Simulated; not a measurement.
Ge: the effect of target pressure

The system is Ge.

```
CELL_PARAMETERS angstrom
0.00000 2.82891 2.82891
2.82891 0.00000 2.82891
2.82891 2.82891 0.00000
ATOMIC_POSITIONS crystal
Ge 0.75000 0.75000 0.75000
Ge 0.50000 0.50000 0.50000
```

Alike in all runs:

| Item | Value |
| --- | --- |
| Program | unnamed code |
| Task | relaxation of cell and atoms |
| Functional | PBEsol |
| Potentials or basis | built-in PAW |
| Cutoff | 420 eV (not typed: the program's choice for these potentials) |
| k mesh | 8 × 8 × 8 |
| Occupations | fermi-dirac, width 0.05 eV |
| Spin | no spin polarisation |

Each run relaxes the cell or the atoms first.

Question: One run gave: relaxed volume 20.40 Å³/atom; gap on the mesh 0.34 eV. Which target pressure did it use?
A. 2 GPa
B. 5 GPa
C. 20 GPa
D. 10 GPa
E. 30 GPa

Answer: D.

| target pressure | relaxed volume (Å³/atom) | gap on the mesh (eV) |
| --- | --- | --- |
| 0 GPa | 22.86 | none |
| 2 GPa | 22.21 | 0.16 |
| 5 GPa | 21.42 | 0.29 |
| 10 GPa | 20.40 | 0.34 |
| 20 GPa | 18.90 | 0.20 |
| 30 GPa | 17.83 | 0.09 |

Caveats: the plane-wave basis is chosen anew once the cell has moved, so the energies of steps on either side of that aren't comparable; the PAW data sets come from PBE, with cores solved anew for the run's functional, which leaves a small shift of forces and pressure; the volume moved by over 15 % (some runs).

A k mesh can miss the band edges.

A gap of «none» marks a metal or a gap under the smearing width.

Time and hardware: 6 timed runs behind this (PBEsol cell relaxation; inputs of 2 atoms) took 3.2 to 5.3 s of wall time each (median 3.9 s), on 2 threads of Arm Neoverse V2. Launch command: `dft run input.yaml --threads 2 --pin off --max-ram 5632MiB --backend cpu --events-out ev --progress --plain --runs-dir out`. The hosts were shared with other jobs. The program was a development build.
